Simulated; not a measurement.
BaAs2Rh2:

```
Ba Rh As
1.0
    -2.03061    2.03061    6.53015
     2.03061   -2.03061    6.53015
     2.03061    2.03061   -6.53015
Ba Rh As
1 2 2
Direct
  0.00000 0.00000 0.00000
  0.25000 0.75000 0.50000
  0.75000 0.25000 0.50000
  0.64524 0.64524 0.00000
  0.35476 0.35476 0.00000
```

The cell is a database's computed one.

Base run:

```yaml
Program: an electronic-structure code
Functional: LDA
Potentials_or_basis: built-in PAW
Cutoff: 420 eV
Density_cutoff: 1680 eV
k_mesh: 7 × 7 × 7
Occupations: fermi-dirac, width 0.05 eV
Spin: spin-orbit coupling, no magnetisation
```

Its results: band gap on the k mesh none (metal or under the smearing width); pressure -5.8 GPa; largest force 0.216 eV/Å.

Task: After a change of settings the same cell gave: band gap on the k mesh none (metal or under the smearing width); pressure -3.2 GPa; largest force 0.019 eV/Å. Which change was it?
A. k mesh from 7 × 7 × 7 to 9 × 9 × 9; spin from spin-orbit coupling, no magnetisation to no spin polarisation; potential files from those of the base run to others of the same set
B. functional from LDA to r2SCAN; cutoff from 420 eV to 500 eV; density cutoff from 1680 eV to 2000 eV
C. functional from LDA to PBEsol

Result: C.

PBEsol binds less tightly than LDA, so the same cell stands under more pressure.

Caveats: the PAW data sets come from PBE, with cores solved anew for the run's functional, which leaves a small shift of forces and pressure.

Not every run made on this cell is shown here.

Wall time of the runs with 5 atoms in the input: LDA band structure, 21 s; r2SCAN band structure with spin-orbit coupling, 2.4 min; LDA band structure with spin-orbit coupling, 3.3 min; PBEsol band structure with spin-orbit coupling, 3.6 min. They ran on 2 threads of AMD EPYC 9R45 (Zen 5) or Intel Xeon Platinum 8259CL (Skylake/Cascade Lake). Each time covers all that its run computed. The hosts were shared, and the program was a development build.
